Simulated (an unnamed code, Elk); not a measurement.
## Deep levels in YS

```
Y S
1.0
     0.00000    2.74365    2.74365
     2.74365    0.00000    2.74365
     2.74365    2.74365    0.00000
Y S
1 1
Cartesian
  2.7437 2.7437 2.7437
  0.0000 0.0000 0.0000
```

Atoms are numbered in the order listed.

The cell is COD entry 1539528, as deposited and not checked against the literature; nothing was relaxed.

Spin polarisation is left out, and whether a magnetic state lies lower isn't shown here.

Computed with Elk 11.2.3 with local patches, DFT, PBE, all-electron APW+lo, Dirac cores, scalar-relativistic bands.

The runs use a Γ-centred 9×9×9 k mesh, Fermi–Dirac smearing of 0.0136 eV, R·Kmax = 8 on the mean sphere radius, lmax = 10, no spin polarisation; local orbitals for empty d or f shells were added to the species files; the unnamed code's LAPW agrees with Elk's plain run of this crystal in finding no gap (where the two part, Elk's levels and gaps are left out).

Levels are Kohn–Sham eigenvalues in eV below the Fermi level. Cores are solved by the Dirac equation on point nuclei, without Breit or QED terms; the bands are scalar-relativistic. These are initial-state values: measured binding energies are usually larger (except deep s levels of the heaviest atoms), while splittings and shifts carry over better.

Y1 (sphere radius 2.59 bohr, 36.88 e inside): 1s 16855.8, 2s 2305.4, 2p1/2 2104.0, 2p3/2 2027.3, 3s 364.06, 3p1/2 289.98, 3p3/2 277.98, 3d3/2 147.67, 3d5/2 145.53
S2 (sphere radius 2.19 bohr, 14.63 e inside): 1s 2400.9, 2s 207.04, 2p1/2 152.65, 2p3/2 151.39

Question: What are the spin–orbit splittings of the core shells of S2?

Answer: 2p 1.3 eV.

Wall-clock times with 2 atoms in the input: unnamed code, 4.5 s on one thread (processor not recorded). The unnamed code was a development build.
